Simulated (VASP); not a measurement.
Crystal: MoPd.

```
CELL_PARAMETERS angstrom
2.79390 0.00000 0.00000
-1.39695 2.41958 0.00000
0.00000 0.00000 4.56637
ATOMIC_POSITIONS crystal
Pd 0.33333 0.66667 0.00000
Mo 0.66667 0.33333 0.50000
```

The cell comes from a database or a generator and needn't be the stable form of this composition.

* Program: VASP 6.6.1
* Task: relaxation of cell and atoms
* Functional: r2SCAN
* Potentials or basis: VASP PAW PBE potentials, release 64 (Pd, Mo_sv)
* Cutoff: 600 eV
* k mesh: 10 × 10 × 6
* Occupations: fermi-dirac, width 0.05 eV
* Spin: no spin polarisation

At the start: pressure -5.5 GPa; volume 15.43 Å³/atom.

Problem. Where does the relaxation end?

Solution. Over 6 steps the energy falls by 7.3 meV/atom and the volume is 15.07 Å³/atom (-2.3 %); space group P-6m2 (No. 187, to 0.05 Å).

Step by step:
```tsv
step	energy change (eV)	largest force (eV/Å)	pressure (GPa)	volume (Å³)
1	0.0000	0.0000	-5.47	30.87
2	0.0561	0.0000	14.97	28.57
3	-0.0140	0.0000	0.09	30.13
4	-0.0140	0.0000	0.20	30.12
5	-0.0145	0.0000	-0.04	30.15
6	-0.0145	0.0000	0.02	30.15
```

Final structure:
```
Pd Mo
1.0
     2.76324    0.00000    0.00000
    -1.38162    2.39303    0.00000
     0.00000    0.00000    4.55882
Pd Mo
1 1
Direct
  0.33333 0.66667 0.00000
  0.66667 0.33333 0.50000
```

Caveat: the PAW data sets were made with another functional, which shifts forces and pressure a little.

Time and hardware: the r2SCAN cell relaxation behind this (2 atoms in its input) needed 4.5 min (wall time) on one MPI rank of Intel Xeon 6975P-C (Granite Rapids). Command: `mpirun -np 1 vasp_std > vasp.out`. The host was shared with other jobs.
